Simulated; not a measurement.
The system is PIr2.

```xyz
3
Lattice="0.0000 2.7675 2.7675 2.7675 0.0000 2.7675 2.7675 2.7675 0.0000" Properties=species:S:1:pos:R:3 pbc="T T T"
Ir    4.1513    4.1513    4.1513
Ir    1.3838    1.3838    1.3838
P     0.0000    0.0000    0.0000
```

- Program: an electronic-structure code
- Task: relaxation of cell and atoms
- Functional: revPBE
- Potentials or basis: built-in PAW
- Cutoff: 420 eV (not typed: the program's choice for these potentials)
- k mesh: 8 × 8 × 8
- Occupations: fermi-dirac, width 0.05 eV
- Spin: no spin polarisation

At the start: volume 14.13 Å³/atom.

**Question.** Where does the relaxation end?

**Answer.** It ends after 5 steps and the volume is 14.66 Å³/atom (+3.7 %); space group Fm-3m (No. 225, to 0.05 Å).

Step by step:
```tsv
step	energy change (eV)	largest force (eV/Å)	volume (Å³)
1	0.0000	0.0000	42.39
2	-0.0456	0.0000	44.47
3	-0.0504	0.0000	44.01
4	-0.0504	0.0000	43.97
5	-0.0510	0.0000	43.97
```

Final structure:
```xyz
3
Lattice="0.0000 2.8015 2.8015 2.8015 0.0000 2.8015 2.8015 2.8015 0.0000" Properties=species:S:1:pos:R:3 pbc="T T T"
Ir    4.2022    4.2022    4.2022
Ir    1.4007    1.4007    1.4007
P     0.0000    0.0000    0.0000
```

Caveat: the plane-wave basis is chosen anew once the cell has moved, so the energies of steps on either side of that aren't comparable; the PAW data sets come from PBE, with cores solved anew for the run's functional, which leaves a small shift of forces and pressure.

Cost: the revPBE cell relaxation behind this (3 atoms in its input) took 4.1 s on 2 threads of Arm Neoverse V1, with a peak memory of 0.32 GiB. Launch command: `dft run input.yaml --threads 2 --pin off --max-ram 5632MiB --backend cpu --events-out ev --progress --plain --runs-dir out`. The host was shared, so the time is rough. The program was a development build.
